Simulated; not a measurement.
## TiSi: moving Ti off its site

TiSi, Amm2, a = 3.799 Å, b = 3.613 Å, c = 4.279 Å (as given, not relaxed at this level: -1.9 GPa, forces to 0.04 eV/Å). The structure is a Materials Project entry; whether it is the stable form wasn't checked. The program: r2SCAN, PAW, 500 eV, Γ-centred 12×18×18 mesh on 2 atoms, Gaussian smearing 0.15 eV; no spin polarisation.

```
Ti Si
1.0
     3.79895    0.00000    0.00000
     0.00000    1.80670    2.13948
     0.00000   -1.80670    2.13948
Ti Si
1 1
Direct
  0.00000 0.04484 0.04484
  0.50000 0.55666 0.55666
```

Atom 1 (Ti) moves by x along the unit vector (-0.655, 0.000, 0.755), with its periodic images; all else is held. y is the free energy of the cell over the start, F the force along the path summed over the moved atoms.

```tsv
x (Å)	y (meV)	F (eV/Å)
-0.300	?	?
-0.225	119.8	1.10
-0.150	52.9	0.70
0.000	0.0	0.03
0.075	9.0	-0.27
0.225	98.0	-0.94
0.300	183.3	-1.35
```

Fit y = c1 x + c2 x² + c3 x³ to the energies of the other rows, give the force constant, and predict energy and force of the missing row.

Least squares on the rows shown. y = −46.068 x + 2157.2 x² + 76.851 x³. The force constant is 2 c2 = 4.31 eV/Å² (for all images moving together, not for a lone atom). The force −dy/dx at the missing row is 1.32 eV/Å (computed 1.57). With a term in x⁴ added, the coefficient of x² becomes 2037, 6 % less, which shows how far this figure hangs on the form. At x = -0.300 the fit asked for gives 205.9 meV. The run gave 219.2 meV, so the fit is 13.3 meV too low, 6.1 % of the span of the series, against an rms of 1.4 meV on the fitted rows. The row lies outside the fitted range. With a term in x⁴ added, a fit to the same known rows predicts 219.9 meV, so most of the miss is curvature that the known rows already hold.

Run times: 6 of the runs behind this (r2SCAN single point; inputs of 2 atoms) took 2.5 to 2.8 min of wall time each (median 2.7 min), on one thread of Intel Xeon at 2.5 GHz (Skylake/Cascade Lake). Launch command: `dft run input.yaml --threads 1 --pin off --max-ram 2560MiB --backend cpu --events-out ev --progress --plain --runs-dir out`. The hosts were shared, and the program was a development build.
